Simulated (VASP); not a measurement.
# CsH (Pm-3m) in VASP: a series of runs, part 2 of 3

VASP 6.6.1. The steps go on from the part before.

## (4) Single point, PBE

The input, INCAR:

```
ADDGRID = F ; ALGO = Normal
EDIFF = 1E-6 ; ENCUT = 250
GGA = PE ; ISIF = 2
ISMEAR = 0 ; LASPH = T
LCHARG = F ; LREAL = F
LWAVE = F ; NBANDS = 12
NELM = 100 ; PREC = Accurate
SIGMA = 0.05
```

The input, KPOINTS:

```
k-points
0
Gamma
  7 7 7
```

The input, POSCAR:

```
CsH
1.0
    3.8184085400      0.0000000000      0.0000000000
    0.0000000000      3.8184085400      0.0000000000
    0.0000000000      0.0000000000      3.8184085400
Cs H
1 1
Direct
    0.0000000000      0.0000000000      0.0000000000
    0.5000000000      0.5000000000      0.5000000000
```

Potentials or basis: VASP PAW PBE potentials, release 64 (Cs_sv, H).

Run with:

```
$ cat potpaw_PBE.64/Cs_sv/POTCAR potpaw_PBE.64/H/POTCAR > POTCAR
$ mpirun -np 1 vasp_std > vasp.out
```

OUTCAR:

```text
EDIFF = 1E-6
   ENCUT = 250
   GGA = PE
   ISIF = 2
   ISMEAR = 0
   LASPH = T
   LREAL = F
   NELM = 100
   PREC = Accurate

 Found     20 irreducible k-points:

 Following reciprocal coordinates:
            Coordinates               Weight
  0.000000  0.000000  0.000000      1.000000
  0.142857  0.000000  0.000000      6.000000
  0.285714  0.000000  0.000000      6.000000
  0.428571  0.000000  0.000000      6.000000
  0.142857  0.142857  0.000000     12.000000
  0.285714  0.142857  0.000000     24.000000
   k-points           NKPTS =     20   k-points in BZ     NKDIM =     20   number of bands    NBANDS=     12
   number of dos      NEDOS =    301   number of ions     NIONS =      2
   total plane-waves  NPLWV =   8000
   dimension x,y,z NGX =    20 NGY =   20 NGZ =   20
   dimension x,y,z NGXF=    40 NGYF=   40 NGZF=   40
   ions per type =               1   1
   NGX,Y,Z   is equivalent  to a cutoff of   8.71,  8.71,  8.71 a.u.
   NGXF,Y,Z  is equivalent  to a cutoff of  17.42, 17.42, 17.42 a.u.
 SYSTEM =  unknown system
   PREC   = accura    normal or accurate (medium, high low for compatibility)
   ISTART =      0    job   : 0-new  1-cont  2-samecut
   ICHARG =      2    charge: 1-file 2-atom 10-const
   ISPIN  =      1    spin polarized calculation?
   LNONCOLLINEAR =      F non collinear calculations
   LSORBIT =      F    spin-orbit coupling
   LASPH  =      T    aspherical Exc in radial PAW
   ENCUT  =  250.0 eV  18.37 Ry    4.29 a.u.   4.92  4.92  4.92*2*pi/ulx,y,z
   NELM   =    100;   NELMIN=  2; NELMDL= -5     # of ELM steps
   EDIFF  = 0.1E-05   stopping-criterion for ELM
   LREAL  =      F    real-space projection
   EDIFFG = 0.1E-04   stopping-criterion for IOM
   NSW    =      0    number of steps for IOM
   IBRION =     -1    ionic relax: 0-MD 1-quasi-New 2-CG
   NFREE  =      0    steps in history (QN), initial steepest desc. (CG)
   ISIF   =      2    stress and relaxation
   ISYM   =      2    0-nonsym 1-usesym 2-fastsym
   POTIM  = 0.5000    time-step for ionic-motion
   TEBEG  =    0.0;   TEEND  =   0.0 temperature during run
   PSTRESS=    0.0 pullay stress
   NELECT =      10.0000    total number of electrons
   NUPDOWN=      -1.0000    fix difference up-down
   EMIN   =  10.00;   EMAX   =-10.00  energy-range for DOS
   EFERMI =   0.00;   METHOD = LEGACY
   ISMEAR =     0;   SIGMA  =   0.05  broadening in eV -4-tet -1-fermi 0-gaus
   EFERMI_NEDOS =   21; number of points for ismear=-14 and -15
   IALGO  =     38    algorithm
   IMIX   =      4    mixing-type and parameters
     AMIX     =   0.40;   BMIX     =  1.00
     AMIX_MAG =   1.60;   BMIX_MAG =  1.00
  volume/ion in A,a.u.               =      27.84       187.85
  Fermi-wavevector in a.u.,A,eV,Ry     =   0.923689  1.745519 11.608509  0.853201
  Thomas-Fermi vector in A             =   2.049353
   LORBIT       =      0    0 simple, 1 ext, 2 COOP (PROOUT), +10 PAW based schemes
   GGA     = PE    functional components
   LHFCALC =     F    Hartree Fock is set to
   AEXX    =    0.0000 exact exchange contribution
   IVDW    =     0    specifies the selected vdW correction
   LEPSILON=     F    determine dielectric tensor
   LRPA    =     F    only Hartree local field effects (RPA)
 non-spin polarized calculation
 Gauss-broadening in eV      SIGMA  =   0.05
  energy-cutoff  :      250.00
  volume of cell :       55.67
 maximum number of plane-waves:       509
 NGX is ok and might be reduce to    20
   NGX =  9   NGY =  9   NGZ =  9

 number of electron      10.0000026 magnetization

 Free energy of the ion-electron system (eV)
  ---------------------------------------------------
  ext. energy  EPLUGINS =         0.00000000
  ---------------------------------------------------
  free energy    TOTEN  =        -4.43348443 eV

  energy without entropy =       -4.43348443  energy(sigma->0) =       -4.43348443

 E-fermi :   0.7047     XC(G=0):  -7.9441

 val. band max:        0.4649682308   @ k =   0.4286   0.4286   0.4286
 cond. band min:       3.5014365059   @ k =   0.4286   0.0000   0.0000
 fundamental gap:      3.0364682750
 Fermi energy:         0.7046902908

 k-point     1 :       0.0000    0.0000    0.0000
  band No.  band energies     occupation
      1     -21.1192      2.00000
      2      -7.2039      2.00000
      3      -7.2039      2.00000
      4      -7.2039      2.00000
      5      -1.2650      2.00000
      6       4.0579      0.00000
      7       4.0579      0.00000
      8       7.8881      0.00000
      9      10.0966      0.00000
     10      10.0966      0.00000
     11      10.0966      0.00000
     12      11.1084      0.00000

 k-point     2 :       0.1429    0.0000    0.0000
  band No.  band energies     occupation
      1     -21.0906      2.00000
      2      -7.5419      2.00000
      3      -7.1757      2.00000
      4      -7.1757      2.00000
      5      -0.9627      2.00000
      6       4.1788      0.00000
      7       4.4321      0.00000
      8       7.4246      0.00000
      9       8.8551      0.00000
     10       8.8551      0.00000
     11      10.1706      0.00000
     12      11.5876      0.00000

 k-point     3 :       0.2857    0.0000    0.0000
  band No.  band energies     occupation
      1     -21.0257      2.00000
      2      -8.1948      2.00000
      3      -7.1111      2.00000
      4      -7.1111      2.00000
      5      -0.3000      2.00000
      6       4.3238      0.00000
      7       4.4879      0.00000
      8       7.5787      0.00000
      9       7.5787      0.00000
     10       8.0665      0.00000
     11      10.3483      0.00000
     12      11.6233      0.00000

 k-point     4 :       0.4286    0.0000    0.0000
  band No.  band energies     occupation
      1     -20.9719      2.00000
      2      -8.6469      2.00000
      3      -7.0579      2.00000
      4      -7.0579      2.00000
      5       0.3435      2.00000
      6       3.5014      0.00000
      7       4.7899      0.00000
      8       6.8786      0.00000
      9       6.8786      0.00000
     10      10.4202      0.00000
     11      10.5051      0.00000
     12      10.5289      0.00000

 k-point     5 :       0.1429    0.1429    0.0000
  band No.  band energies     occupation
      1     -21.0626      2.00000
      2      -7.5443      2.00000
      3      -7.4660      2.00000
      4      -7.1480      2.00000
      5      -0.7146      2.00000
      6       4.3730      0.00000
      7       4.7888      0.00000
      8       6.8285      0.00000
      9       8.6738      0.00000
     10       8.7483      0.00000
     11       9.4369      0.00000
     12      10.8169      0.00000

 k-point     6 :       0.2857    0.1429    0.0000
  band No.  band energies     occupation
      1     -20.9981      2.00000
      2      -8.1489      2.00000
      3      -7.4186      2.00000
      4      -7.0844      2.00000
      5      -0.2040      2.00000
      6       4.3503      0.00000
      7       5.0784      0.00000
      8       6.9612      0.00000
      9       7.6822      0.00000
     10       8.3212      0.00000
     11       9.4363      0.00000
     12      11.0629      0.00000

 [... further k-points ...]

------------------------ aborting loop because EDIFF is reached ----------------------------------------

  FORCE on cell =-STRESS in cart. coord.  units (eV):
  Direction    XX          YY          ZZ          XY          YZ          ZX
  --------------------------------------------------------------------------------------
  -------------------------------------------------------------------------------------
  Total       -0.0736356     -0.0736356     -0.0736356      0.0000000     -0.0000000     -0.0000000
  in kB       -2.1190985     -2.1190985     -2.1190985      0.0000000     -0.0000000     -0.0000000
  external PRESSURE =      -2.1190985 kB  Pullay stress =       0.0000000 kB

 VOLUME and BASIS-vectors are now :
 -----------------------------------------------------------------------------
  energy-cutoff  :      250.00
  volume of cell :       55.67
      direct lattice vectors                 reciprocal lattice vectors
     3.818408540  0.000000000  0.000000000     0.261889211  0.000000000  0.000000000
     0.000000000  3.818408540  0.000000000     0.000000000  0.261889211  0.000000000
     0.000000000  0.000000000  3.818408540     0.000000000  0.000000000  0.261889211

 POSITION                                       TOTAL-FORCE (eV/Angst)
 -----------------------------------------------------------------------------------
      0.00000      0.00000      0.00000         0.000000      0.000000      0.000000
      1.90920      1.90920      1.90920         0.000000      0.000000      0.000000
 -----------------------------------------------------------------------------------
    total drift:                               -0.000000      0.000000      0.000000

  FREE ENERGIE OF THE ION-ELECTRON SYSTEM (eV)
  ---------------------------------------------------
  free  energy   TOTEN  =        -4.4334844346 eV

  energy  without entropy=       -4.4334844346  energy(sigma->0) =       -4.43348443
```

OSZICAR:

```text
N       E                     dE             d eps       ncg     rms          rms(c)
DAV:   1     0.285985352451E+02    0.28599E+02   -0.29012E+03   488   0.411E+02
DAV:   2    -0.330879520491E+01   -0.31907E+02   -0.31116E+02   612   0.914E+01
DAV:   3    -0.513608288962E+01   -0.18273E+01   -0.18253E+01   592   0.224E+01
DAV:   4    -0.514554776726E+01   -0.94649E-02   -0.94646E-02   564   0.195E+00
DAV:   5    -0.514557767316E+01   -0.29906E-04   -0.29906E-04   612   0.113E-01    0.339E+00
DAV:   6    -0.455131354727E+01    0.59426E+00   -0.55670E-01   548   0.273E+00    0.144E+00
DAV:   7    -0.442256286665E+01    0.12875E+00   -0.55396E-01   544   0.260E+00    0.579E-01
DAV:   8    -0.443920417377E+01   -0.16641E-01   -0.60336E-02   512   0.924E-01    0.338E-01
DAV:   9    -0.443330629623E+01    0.58979E-02   -0.11147E-02   548   0.385E-01    0.534E-02
DAV:  10    -0.443346925642E+01   -0.16296E-03   -0.11726E-03   532   0.130E-01    0.185E-02
DAV:  11    -0.443347988576E+01   -0.10629E-04   -0.18377E-05   576   0.218E-02    0.103E-02
DAV:  12    -0.443348455708E+01   -0.46713E-05   -0.54810E-06   568   0.101E-02    0.774E-03
DAV:  13    -0.443348443457E+01    0.12251E-06   -0.35884E-06   504   0.627E-03
   1 F= -.44334844E+01 E0= -.44334844E+01  d E =-.684240E-13
```

stdout:

```text
POSCAR found type information on POSCAR CsH
 POSCAR found :  2 types and       2 ions
 scaLAPACK will be used
 LDA part: xc-table for (Slater+PW92), standard interpolation
 POSCAR, INCAR and KPOINTS ok, starting setup
 FFT: planning ... GRIDC
 FFT: planning ... GRID_SOFT
 FFT: planning ... GRID
 WAVECAR not read
 entering main loop
```

Run time: 3.6 s. Hardware: 1 thread of Intel Xeon Platinum 8488C (Sapphire Rapids), shared host; peak memory 0.12 GiB.

These settings aren't checked as converged: the numbers below hold their error.

Results:

* Free energy: -4.4335 eV
* Band gap on the k mesh: 3.04 eV, indirect (least direct gap 3.16 eV)

Caveat: the cutoff is under 1.25 times the usual one of these potentials, so pressure, stress and relaxed cells hold a basis-set (Pulay) error; spin-orbit coupling is left out, which moves the levels of the heavy elements; an odd mesh through Γ misses points on the zone boundary, where band edges often lie.

[end of part 2 of 3]
